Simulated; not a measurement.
**YSb under changes of volume**

One of the cells (29.647 Å³/atom); the others are scaled copies at fixed shape and fractional positions:

```
Sb Y
1.0
     0.00000    3.09500    3.09500
     3.09500    0.00000    3.09500
     3.09500    3.09500    0.00000
Sb Y
1 1
Cartesian
  0.0000 0.0000 0.0000
  3.0950 3.0950 3.0950
```

| Item | Value |
| --- | --- |
| Program | unnamed code |
| Functional | r2SCAN |
| Potentials or basis | all-electron LAPW, scalar-relativistic |
| Cutoff | 183 eV (chosen from the basis error) |
| Basis error allowed | 0.001 eV/atom |
| k mesh | 8 × 8 × 8 |
| Occupations | fermi-dirac, width 0.05 eV |
| Spin | no spin polarisation |

| volume (Å³/atom) | energy over the lowest point (meV/atom) | pressure (GPa) |
| --- | --- | --- |
| 27.868 | 30.79 | 5.2 |
| 28.461 | 14.78 | 3.5 |
| 29.054 | 4.72 | 2.0 |
| 29.647 | 0.00 | 0.6 |
| 30.240 | ? | ? |
| 30.833 | 4.56 | -1.8 |
| 31.426 | 12.99 | -2.8 |

**Question.** What does the run at 30.240 Å³/atom give?

**Answer.** Energy over the lowest point 0.09 meV/atom; pressure -0.6 GPa.

Worked out: A Birch-Murnaghan fit of order 3 (a polynomial in V^(-2/3)) to the other rows has its minimum at 29.93 Å³/atom with B0 = V·E''(V) = 63 GPa and B' = 4.1. It gives 0.10 meV/atom at 30.240 Å³/atom, against the run's 0.09, and -dE/dV = -0.6 GPa, against -0.6.

Energies are extrapolated to zero smearing.

Run times: 7 timed runs behind this (r2SCAN single point; inputs of 2 atoms) took 12 to 13 s of wall time each (median 13 s), on one thread of Arm Neoverse V1. Launch command: `dft run input.yaml --threads 1 --pin off --max-ram 3072MiB --backend cpu --events-out ev --progress --plain --runs-dir out`. The hosts were shared with other jobs. The program was a development build.
